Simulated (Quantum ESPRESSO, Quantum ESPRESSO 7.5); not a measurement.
**Work-function anisotropy of Nb**

Which face of Nb holds its electrons most tightly, and does packing explain the order?

Main program and level: Quantum ESPRESSO 7.5; plane-wave DFT, PBE, PseudoDojo norm-conserving pseudopotentials (geometry by pw.x at PBE, GBRV ultrasoft).

Experimental background.

“Anisotropic work function of elemental crystals” (2019, arxiv:1902.07811) quotes from earlier work for Nb (clean single-crystal faces): work function of (110) (clean (110) face) 4.63 eV; work function of (100) (clean (100) face) 3.97 eV; work function of (111) (clean (111) face) 4.08 eV.

Most raw output is cut from this account.

## (1) Starting point

The cell holds 7 atoms: 7 Nb. Cell: a = 2.858 Å, b = 2.858 Å, c = 30.001 Å, α = 90.0°, β = 90.0°, γ = 70.5°. It derives from Nb. Vacuum lies along c.

As a file:

```cif
data_structure
_symmetry_space_group_name_H-M 'P 1'
_symmetry_Int_Tables_number 1
_cell_length_a 2.8579
_cell_length_b 2.8579
_cell_length_c 30.0007
_cell_angle_alpha 90.000
_cell_angle_beta 90.000
_cell_angle_gamma 70.529
_cell_volume 231.02
loop_
_atom_site_label
_atom_site_type_symbol
_atom_site_fract_x
_atom_site_fract_y
_atom_site_fract_z
_atom_site_occupancy
Nb1 Nb 0.00000 0.00000 0.26666 1
Nb2 Nb 0.50000 0.50000 0.34444 1
Nb3 Nb 0.00000 0.00000 0.42222 1
Nb4 Nb 0.50000 0.50000 0.50000 1
Nb5 Nb 0.00000 0.00000 0.57778 1
Nb6 Nb 0.50000 0.50000 0.65556 1
Nb7 Nb 0.00000 0.00000 0.73334 1
```

## (2) Relaxation with pw.x of (110), PBE

BFGS moves the free atoms until their forces fall under forc_conv_thr; those flagged 0 0 0 are held.

110.relax.in reads:

```
&control
  prefix = '110.relax'
  outdir = './out'
  pseudo_dir = './pseudo'
  nstep = 40
  forc_conv_thr = 0.001
  calculation = 'relax'
/
&system
  ibrav = 0
  nat = 7
  ntyp = 1
  ecutwfc = 40
  ecutrho = 200
  occupations = 'smearing'
  smearing = 'mv'
  degauss = 0.02
/
&electrons
  conv_thr = 1e-07
  mixing_beta = 0.4
  electron_maxstep = 120
  mixing_mode = 'local-TF'
/
&ions
/
ATOMIC_SPECIES
  Nb  92.9064  nb_pbe_v1.uspp.F.UPF
CELL_PARAMETERS angstrom
  2.33345237791561 -1.65000000000000 0.00000000000000
  2.33345237791561 1.65000000000000 0.00000000000000
  0.00000000000000 0.00000000000000 30.00071426749364
ATOMIC_POSITIONS crystal
  Nb  0.000000000000 0.000000000000 0.266660317773
  Nb  0.500000000000 0.500000000000 0.344440211849
  Nb  0.000000000000 0.000000000000 0.422220105924 0 0 0
  Nb  0.500000000000 0.500000000000 0.500000000000 0 0 0
  Nb  0.000000000000 0.000000000000 0.577779894076 0 0 0
  Nb  0.500000000000 0.500000000000 0.655559788151
  Nb  0.000000000000 0.000000000000 0.733339682227
K_POINTS automatic
  12 12 1 0 0 0
```

On the command line:

```console
$ OMP_NUM_THREADS=1 mpirun -n 4 pw.x -nk 4 -in 110.relax.in > 110.relax.out
```

It took 13 min on 4 MPI ranks of Arm Neoverse V2, shared host; peak memory 0.83 GiB.

The steps of the relaxation:

```tsv
step	energy less that of the first step (eV)	largest force (eV/Å)
1	0.0000	0.3824
2	-0.0099	0.3115
3	-0.0190	0.2399
4	-0.0282	0.1457
5	-0.0315	0.0534
6	-0.0317	0.0419
7	-0.0319	0.0395
8	-0.0322	0.0395
9	-0.0326	0.0356
10	-0.0330	0.0264
11	-0.0333	0.0077
```

The atoms that moved most (Å):

```tsv
atom	dx	dy	dz	length
Nb7	0.000	0.000	-0.065	0.065
Nb1	0.000	0.000	0.065	0.065
Nb6	0.000	0.000	0.023	0.023
Nb2	0.000	0.000	-0.023	0.023
```

Final coordinates:

```cif
data_structure
_symmetry_space_group_name_H-M 'P 1'
_symmetry_Int_Tables_number 1
_cell_length_a 2.8579
_cell_length_b 2.8579
_cell_length_c 30.0007
_cell_angle_alpha 90.000
_cell_angle_beta 90.000
_cell_angle_gamma 70.529
_cell_volume 231.02
loop_
_atom_site_label
_atom_site_type_symbol
_atom_site_fract_x
_atom_site_fract_y
_atom_site_fract_z
_atom_site_occupancy
Nb1 Nb 0.00000 0.00000 0.26882 1
Nb2 Nb 0.50000 0.50000 0.34369 1
Nb3 Nb 0.00000 0.00000 0.42222 1
Nb4 Nb 0.50000 0.50000 0.50000 1
Nb5 Nb 0.00000 0.00000 0.57778 1
Nb6 Nb 0.50000 0.50000 0.65631 1
Nb7 Nb 0.00000 0.00000 0.73118 1
```

The relaxation lowers the energy by 5 meV an atom. On the free atoms the largest force ends at 0.008 eV/Å.

Read from the output:

| Item | Value |
| --- | --- |
| free energy | -11229.8902 eV |
| Fermi energy | 7.877 eV |

## (3) Ground state of (110), PBE

Both faces of the slab are alike, so a plain periodic cell serves and symmetry is kept.

Level of this step: plane-wave DFT, PBE, PseudoDojo norm-conserving pseudopotentials (Quantum ESPRESSO 7.5).

110.pbe.in reads:

```
&control
  prefix = '110.pbe'
  outdir = './out'
  pseudo_dir = './pseudo'
  calculation = 'scf'
  tprnfor = .true.
/
&system
  ibrav = 0
  nat = 7
  ntyp = 1
  ecutwfc = 74
  ecutrho = 296
  occupations = 'smearing'
  smearing = 'mv'
  degauss = 0.02
/
&electrons
  conv_thr = 1e-07
  mixing_beta = 0.4
  electron_maxstep = 120
  mixing_mode = 'local-TF'
/
ATOMIC_SPECIES
  Nb  92.9064  Nb.dojo-sr-pbe-0.4.1-standard.upf
CELL_PARAMETERS angstrom
  2.33345237791561 -1.65000000000000 0.00000000000000
  2.33345237791561 1.65000000000000 0.00000000000000
  0.00000000000000 0.00000000000000 30.00071426749364
ATOMIC_POSITIONS crystal
  Nb  0.000000000000 0.000000000000 0.268821304200
  Nb  0.500000000000 0.500000000000 0.343689580500
  Nb  0.000000000000 0.000000000000 0.422220105900
  Nb  0.500000000000 0.500000000000 0.500000000000
  Nb  0.000000000000 0.000000000000 0.577779894100
  Nb  0.500000000000 0.500000000000 0.656310419500
  Nb  0.000000000000 0.000000000000 0.731178695800
K_POINTS automatic
  12 12 1 0 0 0
```

On the command line:

```console
$ OMP_NUM_THREADS=1 mpirun -n 4 pw.x -nk 4 -in 110.pbe.in > 110.pbe.out
```

The job ended after 4.1 min (4 MPI ranks; peak memory 1.4 GiB).

Numbers from this step:

```
free energy  : -11862.1444 eV
Fermi energy : 7.900 eV
```

## (4) Electrostatic potential of (110)

The vacuum level is read from the electrostatic potential (plot_num = 11), averaged over planes.

110.pbe.pot.in reads:

```
&inputpp
  prefix = '110.pbe'
  outdir = './out'
  filplot = '110.pbe.pot.dat'
  plot_num = 11
/
```

On the command line:

```console
$ OMP_NUM_THREADS=1 mpirun -n 4 pp.x -in 110.pbe.pot.in > 110.pbe.pot.out
```

Elapsed: 0.73 s, on 4 MPI ranks; peak memory 0.09 GiB; 2.6 s of CPU time.

This step gave:

- work function of the upper face: 4.533 eV
- slope of the potential above: 0.001024 eV/Å
- upper vacuum line continued to the top atoms, over the Fermi level: 4.527 eV
- work function of the lower face: 4.533 eV
- slope of the potential below: -6.53e-4 eV/Å
- lower vacuum line continued to the bottom atoms, over the Fermi level: 4.529 eV

The potential energy, planar mean oscillates, so the rows of the table below give means over windows of 2.34 Å about each position, cut where the curve ends. Its maxima inside the range that stand out by 2 % of the span (Å: eV): 9.2: -1.83, 11.5: -1.03, 13.9: -1.21, 16.1: -1.21, 18.5: -1.03, 20.8: -1.83. Its minima: 8.1: -35.7, 10.3: -35.5, 12.7: -35.4, 15.0: -35.4, 17.3: -35.4, 19.7: -35.5, 21.9: -35.7.

Electrostatic potential energy of an electron; zero at the Fermi level. Table of potential energy, planar mean by z; means over each step:

```tsv
z (Å)	potential energy, planar mean (eV)
1.17	4.53
3.51	4.53
5.85	3.45
8.19	-14.8
10.53	-14.5
12.87	-14.5
15.21	-14.5
17.55	-14.4
19.89	-14.7
22.23	-14.2
24.57	4.10
26.91	4.53
29.25	4.53
```

## (5) SCF with pw.x of (110), PBEsol

The same atoms under a second functional.

Level of this step: plane-wave DFT, PBEsol, PseudoDojo norm-conserving pseudopotentials (Quantum ESPRESSO 7.5).

110.pbesol.in is the input of step 3 with these lines changed:

```diff
@@ -1,3 +1,3 @@
 &control
-  prefix = '110.pbe'
+  prefix = '110.pbesol'
   outdir = './out'
@@ -24,3 +24,3 @@
 ATOMIC_SPECIES
-  Nb  92.9064  Nb.dojo-sr-pbe-0.4.1-standard.upf
+  Nb  92.9064  Nb.dojo-sr-pbesol-0.4.1-standard.upf
 CELL_PARAMETERS angstrom
```

On the command line:

```console
$ OMP_NUM_THREADS=1 mpirun -n 4 pw.x -nk 4 -in 110.pbesol.in > 110.pbesol.out
```

Wall time 4 min (4 MPI ranks); peak memory 1.4 GiB.

This step gave:

| Property | Result |
| --- | --- |
| free energy | -11855.3777 eV |
| Fermi energy | 7.779 eV |

## (6) Electrostatic potential of (110)

110.pbesol.pot.in reads:

```
&inputpp
  prefix = '110.pbesol'
  outdir = './out'
  filplot = '110.pbesol.pot.dat'
  plot_num = 11
/
```

On the command line:

```console
$ OMP_NUM_THREADS=1 mpirun -n 4 pp.x -in 110.pbesol.pot.in > 110.pbesol.pot.out
```

The job ended after 0.73 s (4 MPI ranks; peak memory 0.11 GiB; 2.6 s of CPU time).

Numbers from this step:

| Quantity | Value |
| --- | --- |
| work function of the upper face | 4.627 eV |
| slope of the potential above | 8.97e-4 eV/Å |
| upper vacuum line continued to the top atoms, over the Fermi level | 4.622 eV |
| work function of the lower face | 4.627 eV |
| slope of the potential below | -5.70e-4 eV/Å |
| lower vacuum line continued to the bottom atoms, over the Fermi level | 4.624 eV |

On (110) the work function under PBEsol lies +0.09 eV from PBE's.

## (7) Relaxing the ions of (100), PBE

Level of this step: plane-wave DFT, PBE, GBRV ultrasoft pseudopotentials (Quantum ESPRESSO 7.5).

System of this step: Nb(100), 5 layers. The cell holds 5 atoms: 5 Nb. Cell: a = 3.300 Å, b = 3.300 Å, c = 22.600 Å, α = 90.0°, β = 90.0°, γ = 90.0°. It derives from Nb. Vacuum lies along c.

100.relax.in reads:

```
&control
  prefix = '100.relax'
  outdir = './out'
  pseudo_dir = './pseudo'
  nstep = 40
  forc_conv_thr = 0.001
  calculation = 'relax'
/
&system
  ibrav = 0
  nat = 5
  ntyp = 1
  ecutwfc = 40
  ecutrho = 200
  occupations = 'smearing'
  smearing = 'mv'
  degauss = 0.02
/
&electrons
  conv_thr = 1e-07
  mixing_beta = 0.4
  electron_maxstep = 120
  mixing_mode = 'local-TF'
/
&ions
/
ATOMIC_SPECIES
  Nb  92.9064  nb_pbe_v1.uspp.F.UPF
CELL_PARAMETERS angstrom
  3.30000000000000 0.00000000000000 0.00000000000000
  0.00000000000000 3.30000000000000 0.00000000000000
  0.00000000000000 0.00000000000000 22.60000000000000
ATOMIC_POSITIONS crystal
  Nb  0.000000000000 0.000000000000 0.353982300885
  Nb  0.500000000000 0.500000000000 0.426991150442
  Nb  0.000000000000 0.000000000000 0.500000000000 0 0 0
  Nb  0.500000000000 0.500000000000 0.573008849558
  Nb  0.000000000000 0.000000000000 0.646017699115
K_POINTS automatic
  8 8 1 0 0 0
```

On the command line:

```console
$ OMP_NUM_THREADS=1 mpirun -n 4 pw.x -nk 4 -in 100.relax.in > 100.relax.out
```

It took 4.4 min on 4 MPI ranks; peak memory 0.66 GiB; 18 min of CPU time.

Relaxation path:

```tsv
step	energy less that of the first step (eV)	largest force (eV/Å)
1	0.0000	1.2248
2	-0.1078	1.0287
3	-0.1941	0.8157
4	-0.2621	0.4240
5	-0.2746	0.3188
6	-0.2796	0.3047
7	-0.2856	0.2602
8	-0.2929	0.1744
9	-0.2984	0.0373
10	-0.2987	0.0014
```

The atoms that moved most (Å):

```tsv
atom	dx	dy	dz	length
Nb5	0.000	0.000	-0.176	0.176
Nb1	0.000	0.000	0.176	0.176
Nb4	0.000	0.000	0.041	0.041
Nb2	0.000	0.000	-0.041	0.041
```

The relaxed structure:

```xyz
5
Lattice="3.3000 0.0000 0.0000 0.0000 3.3000 0.0000 0.0000 0.0000 22.6000" Properties=species:S:1:pos:R:3
Nb    0.0000    0.0000    8.1758
Nb    1.6500    1.6500    9.6086
Nb    0.0000    0.0000   11.3000
Nb    1.6500    1.6500   12.9914
Nb    0.0000    0.0000   14.4242
```

The relaxation lowers the energy by 60 meV an atom. On the free atoms the largest force ends at 0.001 eV/Å.

This step gave:

| Quantity | Value |
| --- | --- |
| free energy | -8019.6091 eV |
| Fermi energy | 4.445 eV |

## (8) Self-consistent run of (100), PBE

Level of this step: plane-wave DFT, PBE, PseudoDojo norm-conserving pseudopotentials (Quantum ESPRESSO 7.5).

100.pbe.in reads:

```
&control
  prefix = '100.pbe'
  outdir = './out'
  pseudo_dir = './pseudo'
  calculation = 'scf'
  tprnfor = .true.
/
&system
  ibrav = 0
  nat = 5
  ntyp = 1
  ecutwfc = 74
  ecutrho = 296
  occupations = 'smearing'
  smearing = 'mv'
  degauss = 0.02
/
&electrons
  conv_thr = 1e-07
  mixing_beta = 0.4
  electron_maxstep = 120
  mixing_mode = 'local-TF'
/
ATOMIC_SPECIES
  Nb  92.9064  Nb.dojo-sr-pbe-0.4.1-standard.upf
CELL_PARAMETERS angstrom
  3.30000000000000 0.00000000000000 0.00000000000000
  0.00000000000000 3.30000000000000 0.00000000000000
  0.00000000000000 0.00000000000000 22.60000000000000
ATOMIC_POSITIONS crystal
  Nb  0.000000000000 0.000000000000 0.361760330300
  Nb  0.500000000000 0.500000000000 0.425159286500
  Nb  0.000000000000 0.000000000000 0.500000000000
  Nb  0.500000000000 0.500000000000 0.574840713500
  Nb  0.000000000000 0.000000000000 0.638239669700
K_POINTS automatic
  8 8 1 0 0 0
```

On the command line:

```console
$ OMP_NUM_THREADS=1 mpirun -n 4 pw.x -nk 4 -in 100.pbe.in > 100.pbe.out
```

It took 2.1 min on 4 MPI ranks; peak memory 0.87 GiB.

Numbers from this step:

| Quantity | Value |
| --- | --- |
| free energy | -8471.2187 eV |
| Fermi energy | 4.475 eV |

## (9) Potential by pp.x of (100)

100.pbe.pot.in reads:

```
&inputpp
  prefix = '100.pbe'
  outdir = './out'
  filplot = '100.pbe.pot.dat'
  plot_num = 11
/
```

On the command line:

```console
$ OMP_NUM_THREADS=1 mpirun -n 4 pp.x -in 100.pbe.pot.in > 100.pbe.pot.out
```

The job ended after 0.73 s (4 MPI ranks; peak memory 0.12 GiB).

Read from the output:

* work function of the upper face: 3.590 eV
* slope of the potential above: 8.38e-4 eV/Å
* upper vacuum line continued to the top atoms, over the Fermi level: 3.585 eV
* work function of the lower face: 3.590 eV
* slope of the potential below: -6.64e-4 eV/Å
* lower vacuum line continued to the bottom atoms, over the Fermi level: 3.586 eV

The potential energy, planar mean oscillates, so the rows of the table below give means over windows of 1.51 Å about each position, cut where the curve ends. Its maxima inside the range that stand out by 2 % of the span (Å: eV): 8.9: -10.1, 10.5: -5.90, 12.1: -5.90, 13.7: -10.1. Its minima: 8.2: -25.0, 9.6: -24.5, 11.3: -24.6, 13.0: -24.5, 14.4: -25.0.

Electrostatic potential energy of an electron; zero at the Fermi level. Table of potential energy, planar mean by z; means over each step:

```tsv
z (Å)	potential energy, planar mean (eV)
0.76	3.59
2.27	3.59
3.78	3.59
5.29	3.48
6.80	0.831
8.31	-16.2
9.82	-15.2
11.33	-15.3
12.84	-15.4
14.35	-16.0
15.86	1.12
17.37	3.49
18.88	3.59
20.39	3.59
21.90	3.59
```

## (10) SCF with pw.x of (100), PBEsol

Level of this step: plane-wave DFT, PBEsol, PseudoDojo norm-conserving pseudopotentials (Quantum ESPRESSO 7.5).

100.pbesol.in is the input of step 8 with these lines changed:

```diff
@@ -1,3 +1,3 @@
 &control
-  prefix = '100.pbe'
+  prefix = '100.pbesol'
   outdir = './out'
@@ -24,3 +24,3 @@
 ATOMIC_SPECIES
-  Nb  92.9064  Nb.dojo-sr-pbe-0.4.1-standard.upf
+  Nb  92.9064  Nb.dojo-sr-pbesol-0.4.1-standard.upf
 CELL_PARAMETERS angstrom
```

On the command line:

```console
$ OMP_NUM_THREADS=1 mpirun -n 4 pw.x -nk 4 -in 100.pbesol.in > 100.pbesol.out
```

Wall time 99 s (4 MPI ranks); peak memory 0.87 GiB; 6.6 min of CPU time.

This step gave:

```
free energy  : -8466.2247 eV
Fermi energy : 4.371 eV
```

## (11) Potential by pp.x of (100)

100.pbesol.pot.in reads:

```
&inputpp
  prefix = '100.pbesol'
  outdir = './out'
  filplot = '100.pbesol.pot.dat'
  plot_num = 11
/
```

On the command line:

```console
$ OMP_NUM_THREADS=1 mpirun -n 4 pp.x -in 100.pbesol.pot.in > 100.pbesol.pot.out
```

Elapsed: 0.73 s, on 4 MPI ranks; peak memory 0.12 GiB; 2.7 s of CPU time.

This step gave:

```
work function of the upper face                                       : 3.676 eV
slope of the potential above                                          : 7.13e-4 eV/Å
upper vacuum line continued to the top atoms, over the Fermi level    : 3.673 eV
work function of the lower face                                       : 3.677 eV
slope of the potential below                                          : -5.64e-4 eV/Å
lower vacuum line continued to the bottom atoms, over the Fermi level : 3.673 eV
```

On (100) the work function under PBEsol lies +0.09 eV from PBE's.

## (12) Relaxing the ions of (111), PBE

Level of this step: plane-wave DFT, PBE, GBRV ultrasoft pseudopotentials (Quantum ESPRESSO 7.5).

System of this step: Nb(111), 9 layers. The cell holds 9 atoms: 9 Nb. Cell: a = 4.667 Å, b = 4.667 Å, c = 23.621 Å, α = 90.0°, β = 90.0°, γ = 60.0°. It derives from Nb. Vacuum lies along c.

111.relax.in reads:

```
&control
  prefix = '111.relax'
  outdir = './out'
  pseudo_dir = './pseudo'
  nstep = 40
  forc_conv_thr = 0.001
  calculation = 'relax'
/
&system
  ibrav = 0
  nat = 9
  ntyp = 1
  ecutwfc = 40
  ecutrho = 200
  occupations = 'smearing'
  smearing = 'mv'
  degauss = 0.02
/
&electrons
  conv_thr = 1e-07
  mixing_beta = 0.4
  electron_maxstep = 120
  mixing_mode = 'local-TF'
/
&ions
/
ATOMIC_SPECIES
  Nb  92.9064  nb_pbe_v1.uspp.F.UPF
CELL_PARAMETERS angstrom
  4.66690475583121 0.00000000000000 0.00000000000000
  2.33345237791561 4.04165807559224 0.00000000000000
  0.00000000000000 0.00000000000000 23.62102355330306
ATOMIC_POSITIONS crystal
  Nb  0.333333333300 0.333333333300 0.338681343844
  Nb  0.666666666700 0.666666666700 0.379011007883
  Nb  0.000000000000 0.000000000000 0.419340671922 0 0 0
  Nb  0.333333333300 0.333333333300 0.459670335961 0 0 0
  Nb  0.666666666700 0.666666666700 0.500000000000 0 0 0
  Nb  0.000000000000 0.000000000000 0.540329664039 0 0 0
  Nb  0.333333333300 0.333333333300 0.580659328078 0 0 0
  Nb  0.666666666700 0.666666666700 0.620988992117
  Nb  0.000000000000 0.000000000000 0.661318656156
K_POINTS automatic
  6 6 1 0 0 0
```

On the command line:

```console
$ OMP_NUM_THREADS=1 mpirun -n 4 pw.x -nk 2 -in 111.relax.in > 111.relax.out
```

Run time: 12 min. Hardware: 4 MPI ranks; peak memory 0.91 GiB; 47 min of CPU time.

Relaxation path:

```tsv
step	energy less that of the first step (eV)	largest force (eV/Å)
1	0.0000	1.7893
2	-0.1259	1.6196
3	-0.2503	1.4270
4	-0.4080	1.1149
5	-0.5723	0.5654
6	-0.6211	0.3801
7	-0.6326	0.3153
8	-0.6378	0.2529
9	-0.6423	0.1915
10	-0.6467	0.1008
11	-0.6483	0.0033
12	-0.6484	0.0002
```

The atoms that moved most (Å):

```tsv
atom	dx	dy	dz	length
Nb1	0.000	0.000	0.312	0.312
Nb9	0.000	0.000	-0.312	0.312
Nb2	0.000	0.000	0.102	0.102
Nb8	0.000	0.000	-0.102	0.102
```

The relaxed structure:

```cif
data_structure
_symmetry_space_group_name_H-M 'P 1'
_symmetry_Int_Tables_number 1
_cell_length_a 4.6669
_cell_length_b 4.6669
_cell_length_c 23.6210
_cell_angle_alpha 90.000
_cell_angle_beta 90.000
_cell_angle_gamma 60.000
_cell_volume 445.54
loop_
_atom_site_label
_atom_site_type_symbol
_atom_site_fract_x
_atom_site_fract_y
_atom_site_fract_z
_atom_site_occupancy
Nb1 Nb 0.33333 0.33333 0.35190 1
Nb2 Nb 0.66667 0.66667 0.38331 1
Nb3 Nb 0.00000 0.00000 0.41934 1
Nb4 Nb 0.33333 0.33333 0.45967 1
Nb5 Nb 0.66667 0.66667 0.50000 1
Nb6 Nb 0.00000 0.00000 0.54033 1
Nb7 Nb 0.33333 0.33333 0.58066 1
Nb8 Nb 0.66667 0.66667 0.61669 1
Nb9 Nb 0.00000 0.00000 0.64810 1
```

The relaxation lowers the energy by 72 meV an atom. On the free atoms the largest force ends at 0.000 eV/Å.

Read from the output:

| Quantity | Value |
| --- | --- |
| free energy | -14435.3180 eV |
| Fermi energy | 4.278 eV |

## (13) Ground state of (111), PBE

Level of this step: plane-wave DFT, PBE, PseudoDojo norm-conserving pseudopotentials (Quantum ESPRESSO 7.5).

111.pbe.in reads:

```
&control
  prefix = '111.pbe'
  outdir = './out'
  pseudo_dir = './pseudo'
  calculation = 'scf'
  tprnfor = .true.
/
&system
  ibrav = 0
  nat = 9
  ntyp = 1
  ecutwfc = 74
  ecutrho = 296
  occupations = 'smearing'
  smearing = 'mv'
  degauss = 0.02
/
&electrons
  conv_thr = 1e-07
  mixing_beta = 0.4
  electron_maxstep = 120
  mixing_mode = 'local-TF'
/
ATOMIC_SPECIES
  Nb  92.9064  Nb.dojo-sr-pbe-0.4.1-standard.upf
CELL_PARAMETERS angstrom
  4.66690475583121 0.00000000000000 0.00000000000000
  2.33345237791561 4.04165807559224 0.00000000000000
  0.00000000000000 0.00000000000000 23.62102355330306
ATOMIC_POSITIONS crystal
  Nb  0.333333333300 0.333333333300 0.351900809500
  Nb  0.666666666700 0.666666666700 0.383310105300
  Nb  0.000000000000 0.000000000000 0.419340671900
  Nb  0.333333333300 0.333333333300 0.459670336000
  Nb  0.666666666700 0.666666666700 0.500000000000
  Nb  0.000000000000 0.000000000000 0.540329664000
  Nb  0.333333333300 0.333333333300 0.580659328100
  Nb  0.666666666700 0.666666666700 0.616689894700
  Nb  0.000000000000 0.000000000000 0.648099190500
K_POINTS automatic
  6 6 1 0 0 0
```

On the command line:

```console
$ OMP_NUM_THREADS=1 mpirun -n 4 pw.x -nk 2 -in 111.pbe.in > 111.pbe.out
```

It took 4.1 min on 4 MPI ranks; peak memory 1.2 GiB.

This step gave:

```
free energy  : -15248.2140 eV
Fermi energy : 4.305 eV
```

[end of part 1 of 2]

[Logs are printed without paths, hosts, clocks, repeated set-up lines and the standing remarks that a program may print on its own settings, such as how far it seeks lower states.]

[Hosts, paths, dates, database ids (printed as entryN), source tags and the programs' standing remarks are cut or masked in the printed files.]

[Maps of the electrostatic potential energy from the unnamed code leave out the sawtooth potential of an applied field or a dipole correction, so their vacuum need not be flat; planar profiles and work functions include it.]
